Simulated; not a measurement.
# Structure relaxation of Mo2N

Level of theory: DFT r2SCAN, scalar-relativistic, plane waves, PAW.

The start is a database structure of Mo2N, space group I4_1/amd (No. 141).

Input of the last, converged step (default PAW datasets):

```yaml
crystal:
  lattice:
    - [-2.1224164058, 2.1224164058, 3.9861245875]
    - [2.1224164058, -2.1224164058, 3.9861245875]
    - [2.1224164058, 2.1224164058, -3.9861245875]
  atoms:
    - { symbol: Mo, position: [0.2620986391, 0.2620986391, 0.0] }
    - { symbol: Mo, position: [0.0120986391, 0.5120986391, 0.5] }
    - { symbol: Mo, position: [0.4879013609, 0.9879013609, 0.5] }
    - { symbol: Mo, position: [0.7379013609, 0.7379013609, 0.0] }
    - { symbol: "N", position: [0.0, 0.0, 0.0] }
    - { symbol: "N", position: [0.75, 0.25, 0.5] }
basis:
  ecutwfc: 500
kpoints:
  mp_grid: { grid: [12, 12, 12] }
hamiltonian:
  xc: r2scan
scf:
  occupations: { method: gaussian, width: 0.1 }
output:
  forces: true
  stress: true
  eigenvalues: true
relax:
  adjacent_minimum: "off"
  f_tol: 0.01
  max_steps: 80
  cell: { stress_tol: 0.05 }
```

Launched as:

```bash
dft run input.yaml --threads 1 --pin off --max-ram 3072MiB --backend cpu --events-out ev --progress --plain --runs-dir out
```

Time: 5.3 min on 1 thread of Arm Neoverse V2 (shared host), peak memory 0.95 GiB.

The program printed at the end:

```
SCF converged after 4 iterations
Free energy (F): -20641.940668 eV
Harris-Foulkes:  -20641.940668 eV  (|F-HF|=1.46e-11)
Internal energy: -20641.921064 eV  (E = F + TS)
E sigma→0 (E₀):  -20641.930866 eV
Entropy (-TS):   -0.019604 eV (-3.267 meV/atom)
Fermi energy:    21.105583 eV
--- Per-component energies (eV) ---
  E_band       = -208.525026
  E_kinetic    = 2029.509269
  E_local      = -3369.756376  (includes V_loc(G=0)·N_el)
  E_nonlocal   = 659.088673
  E_hartree    = 1103.895104
  E_xc         = -835.010348
  E_vxc        = -1195.856186  (∫ρ·V_xc dr)
  E_paw        = -13126.225748  (= ΣΔE_a)
  E_vpaw       = -616.507129  (= ΣTr[D̂ρ^β])
  E_aug_tail   = 0.000038  (compensation charges beyond the density's cutoff)
  E_vtau       = 77.206459  (kinetic-family band-sum trace: ∫τ·v_τ [+ j·A + Jᵃ·Aᵃ] dr)
  E_ewald      = -7102.477733
  E_core_change = -0.943944  (= ΣΔE_core)
  E_smearing   = -0.019604  (= −TS)
  E_closure    =  0.000000  (closes the sum)
  Σ components = -20641.940668   (vs F -20641.940668, Δ=0.00e0)
--- Forces (eV/Å), atoms counted from 1 ---
  atom   1  Mo     0.00000000     0.00000000    -0.00224579
  atom   2  Mo     0.00000000     0.00000000    -0.00224579
  atom   3  Mo     0.00000000     0.00000000     0.00224579
  atom   4  Mo     0.00000000     0.00000000     0.00224579
  atom   5  N      0.00000000     0.00000000     0.00000000
  atom   6  N      0.00000000     0.00000000     0.00000000
  max |Σ_I F_I| component: 2.17e-17 eV/Å
--- Stress (GPa, compression-positive) ---
       -0.016879       0.000000       0.000000
        0.000000      -0.016879       0.000000
        0.000000       0.000000      -0.045173
  P = ⅓ Tr σ = -0.0263 GPa (-0.263 kbar)
--- Relaxed structure (4 steps of the walk, 3 accepted, 1 SCFs on fresh bases) ---
  F+E_penalty+E_count = -20641.94066772 eV   max|allowed force component| = 2.246e-3 eV/Å   (the final SCF, on the basis selected at the relaxed cell)
  cell:  # Å, volume = 71.7566 Å³
    - [-2.127102, 2.127102, 3.964833]
    - [2.127102, -2.127102, 3.964833]
    - [2.127102, 2.127102, -3.964833]
  atoms:
    - { symbol: Mo, position: [0.263436, 0.263436, 0.000000] }
    - { symbol: Mo, position: [0.013436, 0.513436, 0.5] }
    - { symbol: Mo, position: [0.486564, 0.986564, 0.5] }
    - { symbol: Mo, position: [0.736564, 0.736564, 0.000000] }
    - { symbol: N, position: [0.000000, 0.000000, 0.000000] }
    - { symbol: N, position: [0.75, 0.250000, 0.5] }
```

Total energies depend on the potentials used, so only differences within one code and one set of settings carry meaning.

The result has space group I4_1/amd (No. 141). Around Mo lie 3 N at 2.09–2.13 Å; around N lie 6 Mo at 2.09–2.13 Å.

Against the elements it lies at -0.32 eV/atom. Formation energies are uncorrected and refer to the elements' standard structures at the same level (N₂ as a molecule).

The k mesh leaves about 4 meV/atom of noise in metals.

A structure relaxed within its symmetry needn't be a true minimum.